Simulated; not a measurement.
Input file:

```yaml
crystal:
  lattice:
    - [3.8235689285, 0.0, 0.0]
    - [0.0, 3.8235689285, 0.0]
    - [0.0, 0.0, 6.8468880083]
  atoms:
    - { symbol: Ca, position: [0.0, 0.5, 0.192296349] }
    - { symbol: Ca, position: [0.5, 0.0, 0.807703651] }
    - { symbol: H, position: [0.0, 0.0, 0.0] }
    - { symbol: H, position: [0.5, 0.5, 0.0] }
    - { symbol: Cl, position: [0.0, 0.5, 0.6518361232] }
    - { symbol: Cl, position: [0.5, 0.0, 0.3481638768] }
basis:
  ecutwfc: 420
kpoints:
  mp_grid: { grid: [6, 6, 4] }
hamiltonian:
  xc: pbe
  dispersion: d3bj
scf:
  occupations: { method: gaussian, width: 0.02 }
output:
  forces: true
  stress: true
  eigenvalues: true
  write_density: true
  write_potential: true
  elf: true
  volumetric_format: npy
relax:
  adjacent_minimum: "off"
  f_tol: 0.01
  max_steps: 30
  cell: { stress_tol: 0.1, fix: [volume] }
```

Run as
```bash
dft run input.yaml --threads 1 --pin off --max-ram 2560MiB --backend cpu --events-out ev --progress --plain --runs-dir out
```

Theory: DFT PBE+D3(BJ), scalar-relativistic, plane waves, PAW.

Part of what the program printed, abridged:

```
Pseudopotentials: kind: paw
Pseudopotential: Ca, paw, valence charge 10, recommended cutoff 420 eV (normal)
Pseudopotential: H, paw, valence charge 1, recommended cutoff 420 eV (normal)
Pseudopotential: Cl, paw, valence charge 7, recommended cutoff 420 eV (normal)
Functional definition: PBE
Crystal: 6 atoms, lattice volume = 100.099 Å³
Basis set: ecut = 420 eV, 1951 PW (Γ), exchange–correlation on 54×54×96 points (8 copies of the dense FFT grid, shifted against one another)
Bands: 24, of which v1, the nominal top of the filled ones, is band 18 counted from 1 (17 counted from 0)
Symmetry: 16 space group operations
Space group: P4/nmm (ITA 129), of the structure as read, at distance tolerance 4.6e-5 Å
k-points: 30 of 144
Initial density: superposition of atomic densities (neutral atoms: chi_scale 0, normalization atom), corrected by the library's trained network
Initial wavefunctions: pseudopotential atomic-orbital guess
Functional: x = pbe(κ = 0.804, μ = 0.21951497), c = pbe(β = 0.06672455)
SCF iter   1: F=—  HF=-5834.814544 eV  |F-HF|=—  |Δ(HF+E_count)|=         —  Δρ=8.95e-4  dr2=3.53e-4  ethr=1.77e-3  ⟨swp⟩=8.8  Hψ=4227  notcnv=0
SCF iter   2: F=—  HF=-5834.815276 eV  |F-HF|=—  |Δ(HF+E_count)|=   7.31e-4  Δρ=5.14e-4  dr2=2.40e-4  ethr=9.80e-7  ⟨swp⟩=2.5  Hψ=1593  notcnv=0  defer=29
SCF iter   3: F=—  HF=-5834.815390 eV  |F-HF|=—  |Δ(HF+E_count)|=   1.14e-4  Δρ=2.60e-4  dr2=4.83e-5  ethr=6.68e-7  ⟨swp⟩=2.1  Hψ=1027  notcnv=0  defer=29
SCF iter   4: F=—  HF=-5834.815379 eV  |F-HF|=—  |Δ(HF+E_count)|=   1.02e-5  Δρ=8.03e-5  dr2=8.80e-6  ethr=1.34e-7  ⟨swp⟩=3.0  Hψ=1146  notcnv=0  defer=29
SCF iter   5: F=—  HF=-5834.815379 eV  |F-HF|=—  |Δ(HF+E_count)|=   7.54e-7  Δρ=2.39e-5  dr2=6.36e-7  ethr=2.45e-8  ⟨swp⟩=2.0  Hψ=930  notcnv=0  defer=29
SCF iter   6: F=-5834.815379 eV  HF=-5834.815379 eV  |F-HF|=1.68e-8  |Δ(HF+E_count)|=   5.99e-7  Δρ=6.52e-6  dr2=2.75e-8  ethr=2.78e-10  ⟨swp⟩=10.3  Hψ=5060  notcnv=0
SCF 1 converged in 6 iterations: F = -5834.815379 eV  dr2 = 2.75e-8
relax step   1: F+E_penalty+E_count = -5834.81537919 eV  Δ(F+E_penalty+E_count) = +0.000e0 eV  max|allowed force component| = 2.605e-2 eV/Å  Δτ_max = 0.0000 Å  P = -1.389 GPa  Ω = 100.099 Å³  fix = [volume]  reactions: volume -1.389 GPa (6 SCF iters, dr2 threshold 1.00e-7 eV, accepted)
Initial density: handed on by an earlier stage of this run
Initial wavefunctions: those handed on with the density
SCF iter   1: F=—  HF=-5834.816473 eV  |F-HF|=—  |Δ(HF+E_count)|=         —  Δρ=9.66e-4  dr2=1.20e-3  ethr=2.90e-6  ⟨swp⟩=2.0  Hψ=4238  notcnv=0
SCF iter   2: F=—  HF=-5834.816152 eV  |F-HF|=—  |Δ(HF+E_count)|=   3.21e-4  Δρ=3.71e-4  dr2=1.37e-4  ethr=2.90e-6  ⟨swp⟩=2.0  Hψ=1335  notcnv=0
SCF iter   3: F=—  HF=-5834.816129 eV  |F-HF|=—  |Δ(HF+E_count)|=   2.25e-5  Δρ=1.93e-4  dr2=2.59e-5  ethr=3.80e-7  ⟨swp⟩=2.0  Hψ=1016  notcnv=0
SCF iter   4: F=—  HF=-5834.816066 eV  |F-HF|=—  |Δ(HF+E_count)|=   6.28e-5  Δρ=8.67e-5  dr2=5.07e-6  ethr=7.19e-8  ⟨swp⟩=2.0  Hψ=913  notcnv=0
SCF iter   5: F=—  HF=-5834.816067 eV  |F-HF|=—  |Δ(HF+E_count)|=   4.77e-7  Δρ=2.06e-5  dr2=2.72e-7  ethr=1.41e-8  ⟨swp⟩=2.3  Hψ=1197  notcnv=0
SCF iter   6: F=-5834.816067 eV  HF=-5834.816067 eV  |F-HF|=3.66e-9  |Δ(HF+E_count)|=   9.80e-8  Δρ=3.05e-6  dr2=5.83e-9  ethr=1.96e-10  ⟨swp⟩=8.3  Hψ=4300  notcnv=0
SCF 2 converged in 6 iterations: F = -5834.816067 eV  dr2 = 5.83e-9
relax step   2: F+E_penalty+E_count = -5834.81606696 eV  Δ(F+E_penalty+E_count) = -6.878e-4 eV  max|allowed force component| = 2.393e-2 eV/Å  Δτ_max = 0.0117 Å  P = -1.307 GPa  Ω = 100.099 Å³  energy of the carried Pulay correction = +8.854e-18 eV  fix = [volume]  reactions: volume -1.307 GPa (6 SCF iters, dr2 threshold 7.05e-8 eV, accepted)
SCF iter   1: F=—  HF=-5834.816718 eV  |F-HF|=—  |Δ(HF+E_count)|=         —  Δρ=2.61e-4  dr2=5.48e-5  ethr=2.30e-7  ⟨swp⟩=3.6  Hψ=4602  notcnv=0
SCF iter   2: F=—  HF=-5834.816653 eV  |F-HF|=—  |Δ(HF+E_count)|=   6.44e-5  Δρ=1.17e-4  dr2=1.16e-5  ethr=1.52e-7  ⟨swp⟩=2.0  Hψ=1168  notcnv=0
SCF iter   3: F=—  HF=-5834.816655 eV  |F-HF|=—  |Δ(HF+E_count)|=   1.71e-6  Δρ=5.61e-5  dr2=2.86e-6  ethr=3.22e-8  ⟨swp⟩=2.1  Hψ=989  notcnv=0
SCF iter   4: F=-5834.816655 eV  HF=-5834.816655 eV  |F-HF|=5.37e-9  |Δ(HF+E_count)|=   4.67e-7  Δρ=1.08e-5  dr2=8.53e-8  ethr=3.49e-10  ⟨swp⟩=6.3  Hψ=4493  notcnv=0
SCF 3 converged in 4 iterations: F = -5834.816655 eV  dr2 = 8.53e-8
relax step   3: F+E_penalty+E_count = -5834.81665532 eV  Δ(F+E_penalty+E_count) = -5.884e-4 eV  max|allowed force component| = 9.947e-3 eV/Å  Δτ_max = 0.0043 Å  P = -1.260 GPa  Ω = 100.099 Å³  energy of the carried Pulay correction = +8.854e-18 eV  fix = [volume]  reactions: volume -1.260 GPa (4 SCF iters, dr2 threshold 1.26e-7 eV, accepted)
Basis set: ecut = 420 eV, 1967 PW (Γ), exchange–correlation on 54×54×96 points (8 copies of the dense FFT grid, shifted against one another)
SCF iter   1: F=—  HF=-5834.817095 eV  |F-HF|=—  |Δ(HF+E_count)|=         —  Δρ=4.59e-4  dr2=3.34e-4  ethr=9.30e-7  ⟨swp⟩=3.4  Hψ=4634  notcnv=0
SCF iter   2: F=—  HF=-5834.817042 eV  |F-HF|=—  |Δ(HF+E_count)|=   5.25e-5  Δρ=2.16e-4  dr2=6.15e-5  ethr=9.28e-7  ⟨swp⟩=2.0  Hψ=1176  notcnv=0
SCF iter   3: F=—  HF=-5834.816969 eV  |F-HF|=—  |Δ(HF+E_count)|=   7.28e-5  Δρ=1.17e-4  dr2=1.03e-5  ethr=1.71e-7  ⟨swp⟩=2.1  Hψ=1007  notcnv=0
SCF iter   4: F=—  HF=-5834.816979 eV  |F-HF|=—  |Δ(HF+E_count)|=   9.98e-6  Δρ=4.03e-5  dr2=1.44e-6  ethr=2.87e-8  ⟨swp⟩=2.3  Hψ=962  notcnv=0
SCF iter   5: F=-5834.816980 eV  HF=-5834.816980 eV  |F-HF|=3.62e-8  |Δ(HF+E_count)|=   2.85e-7  Δρ=8.42e-6  dr2=4.10e-8  ethr=1.24e-10  ⟨swp⟩=6.4  Hψ=4403  notcnv=0
SCF 4 converged in 5 iterations: F = -5834.816980 eV  dr2 = 4.10e-8
relax step   4: F+E_penalty+E_count = -5834.81697970 eV  Δ(F+E_penalty+E_count) = -3.244e-4 eV  max|allowed force component| = 5.485e-3 eV/Å  Δτ_max = 0.0032 Å  P = -1.189 GPa  Ω = 100.099 Å³  energy of the carried Pulay correction = +1.771e-17 eV  fix = [volume]  reactions: volume -1.189 GPa (5 SCF iters, dr2 threshold 4.47e-8 eV, accepted)
Initial wavefunctions: pseudopotential atomic-orbital guess (no wavefunctions were taken with the density)
SCF iter   1: F=—  HF=-5834.817005 eV  |F-HF|=—  |Δ(HF+E_count)|=         —  Δρ=5.59e-5  dr2=1.49e-7  ethr=3.55e-7  ⟨swp⟩=3.0  Hψ=6016  notcnv=0
SCF iter   2: F=—  HF=-5834.816967 eV  |F-HF|=—  |Δ(HF+E_count)|=   3.77e-5  Δρ=2.80e-5  dr2=3.71e-8  ethr=4.13e-10  ⟨swp⟩=2.0  Hψ=1260  notcnv=0
SCF iter   3: F=—  HF=-5834.816977 eV  |F-HF|=—  |Δ(HF+E_count)|=   9.95e-6  Δρ=4.08e-6  dr2=9.18e-9  ethr=1.03e-10  ⟨swp⟩=2.7  Hψ=1166  notcnv=0
SCF iter   4: F=—  HF=-5834.816977 eV  |F-HF|=—  |Δ(HF+E_count)|=   1.47e-7  Δρ=5.66e-7  dr2=2.71e-10  ethr=2.55e-11  ⟨swp⟩=2.0  Hψ=968  notcnv=0
SCF iter   5: F=-5834.816977 eV  HF=-5834.816977 eV  |F-HF|=3.39e-10  |Δ(HF+E_count)|=  9.82e-11  Δρ=2.77e-7  dr2=5.54e-11  ethr=1.00e-12  ⟨swp⟩=6.3  Hψ=3279  notcnv=0
SCF 5 converged in 5 iterations: F = -5834.816977 eV  dr2 = 5.54e-11
SCF converged after 5 iterations
Free energy (F): -5834.816977 eV
Harris-Foulkes:  -5834.816977 eV  (|F-HF|=3.39e-10)
Internal energy: -5834.816977 eV  (E = F + TS)
E sigma→0 (E₀):  -5834.816977 eV
Fermi energy:    6.929385 eV
--- Per-component energies (eV) ---
  E_band       = -304.280247
  E_kinetic    = 908.410253
  E_local      = -1827.110234  (includes V_loc(G=0)·N_el)
  E_nonlocal   = 186.432670
  E_hartree    = 582.837490
  E_xc         = -509.776982
  E_vxc        = -613.752430  (∫ρ·V_xc dr)
  E_paw        = -3036.210965  (= ΣΔE_a)
  E_vpaw       = -123.933249  (= ΣTr[D̂ρ^β])
  E_aug_tail   = -0.002244  (compensation charges beyond the density's cutoff)
  E_ewald      = -2138.078432
  E_disp       = -1.318534  (pairwise vdW)
  E_smearing   =  0.000000  (= −TS)
--- Forces (eV/Å), atoms counted from 1 ---
  atom   1  Ca     0.00000000     0.00000000     0.00102903
  atom   2  Ca     0.00000000     0.00000000    -0.00102903
  atom   3  H      0.00000000     0.00000000     0.00000000
  atom   4  H      0.00000000     0.00000000     0.00000000
  atom   5  Cl     0.00000000     0.00000000     0.00551228
  atom   6  Cl     0.00000000     0.00000000    -0.00551228
--- Stress (GPa, compression-positive) ---
       -1.185053       0.000000       0.000000
        0.000000      -1.185053       0.000000
        0.000000       0.000000      -1.197183
  P = ⅓ Tr σ = -1.1891 GPa (-11.891 kbar)
--- Band table (eV; the first three rows and the last of 30) ---
  k-point 0: bands = ["-33.8855", "-33.8683", "-14.9955", "-14.8643", "-14.8629", "-14.8629", "-14.8208", "-14.8208", "-9.4259", "-8.8417", "0.9519", "2.7087", "2.7087", "2.9933", "3.5125", "3.5125", "3.5243", "4.9859", "9.1744", "9.8634", "10.4395", "10.4395", "11.1531", "11.3456"]
  k-point 1: bands = ["-33.8853", "-33.8685", "-14.9866", "-14.8748", "-14.8623", "-14.8623", "-14.8214", "-14.8214", "-9.4085", "-8.8540", "1.0595", "2.2916", "2.7028", "2.7028", "3.5181", "3.5181", "4.2271", "4.9983", "8.9957", "9.8952", "10.4555", "10.4555", "11.0141", "11.1879"]
  k-point 2: bands = ["-33.8851", "-33.8686", "-14.9757", "-14.8873", "-14.8617", "-14.8617", "-14.8221", "-14.8221", "-9.3903", "-8.8671", "1.2678", "1.7849", "2.6970", "2.6970", "3.5236", "3.5236", "4.6473", "5.0109", "8.8479", "9.7646", "10.4720", "10.4720", "11.1399", "11.2324"]
  k-point 29: bands = ["-33.8614", "-33.8614", "-14.9894", "-14.9894", "-14.9110", "-14.9110", "-14.8884", "-14.8884", "-8.8882", "-8.8882", "1.4162", "1.4162", "2.5656", "2.5656", "2.5827", "2.5827", "4.1762", "4.1762", "10.3440", "10.3440", "11.6792", "11.6792", "12.1107", "12.1107"]
--- Relaxed structure (4 steps of the walk, 4 accepted, 1 SCFs on fresh bases) ---
  F+E_penalty+E_count = -5834.81697707 eV   max|allowed force component| = 5.512e-3 eV/Å   (the final SCF, on the basis selected at the relaxed cell)
  cell:  # Å, volume = 100.0993 Å³
    - [3.80191276, 0.0, 0.0]
    - [0.0, 3.80191276, 0.0]
    - [0.0, 0.0, 6.92511159]
  atoms:
    - { symbol: Ca, position: [0.0, 0.5, 0.19016085] }
    - { symbol: Ca, position: [0.5, 0.0, 0.80983914] }
    - { symbol: H, position: [0.0, 0.0, 0.0] }
    - { symbol: H, position: [0.5, 0.5, 0.0] }
    - { symbol: Cl, position: [0.0, 0.5, 0.65409442] }
    - { symbol: Cl, position: [0.5, 0.0, 0.34590557] }
```

The relaxation met its thresholds.

The run took 16 s on 1 thread of Intel(R) Xeon(R) Platinum 8488C (Sapphire Rapids) (shared host), peak memory 0.49 GiB.